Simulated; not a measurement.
Rough cost of magnetic runs on GdAg (Pm-3m), 2 threads of Arm Neoverse V1, on a shared host.

```
Gd Ag
1.0
     3.65300    3.65300    0.00000
     3.65300    0.00000    3.65300
     3.65300    0.00000   -3.65300
Gd Ag
2 2
Direct
  0.50000 0.25000 0.75000
  0.50000 0.75000 0.25000
  0.00000 0.00000 0.00000
  0.00000 0.50000 0.50000
```

```json
{"run": "PAW: start Gd1↑ Gd2↓", "functional, mesh": "PBE, 8×8×8", "k points solved": "29", "bands": "53", "iterations": "11", "wall time (s)": "12", "peak memory (GiB)": "0.56"}
{"run": "LAPW: start Gd1↑ Gd2↓", "functional, mesh": "PBE, 8×8×8", "k points solved": "29", "bands": "72", "iterations": "13", "wall time (s)": "44", "peak memory (GiB)": "0.88"}
{"run": "LAPW: parallel moments", "functional, mesh": "PBE, 8×8×8", "k points solved": "29", "bands": "72", "iterations": "13", "wall time (s)": "73", "peak memory (GiB)": "0.9"}
{"run": "PAW: parallel moments", "functional, mesh": "PBE, 8×8×8", "k points solved": "29", "bands": "53", "iterations": "11", "wall time (s)": "17", "peak memory (GiB)": "0.56"}
{"run": "PAW: no spin polarisation", "functional, mesh": "PBE, 8×8×8", "k points solved": "29", "bands": "49", "iterations": "9", "wall time (s)": "5.5", "peak memory (GiB)": "0.45"}
```

Question: Roughly how much dearer is an iteration by LAPW than by PAW among the runs with the first row's mesh and spin treatment (collinear)?

Answer: About 3 times (medians of wall time over iterations; times from a shared host are rough).

Runs with the default search for lower states can spend part of their time in further cycles.

The program warned that a lower magnetic state may exist. Without U a semilocal functional puts the f levels too near the Fermi level, which can change moments and the order of magnetic states; site and cell moments are spin moments. Spin–orbit coupling is left out although heavy atoms are present. With open f shells a run can end in a state that isn't the lowest. The state reached may lie above the lowest one, so it isn't offered as the ground state.
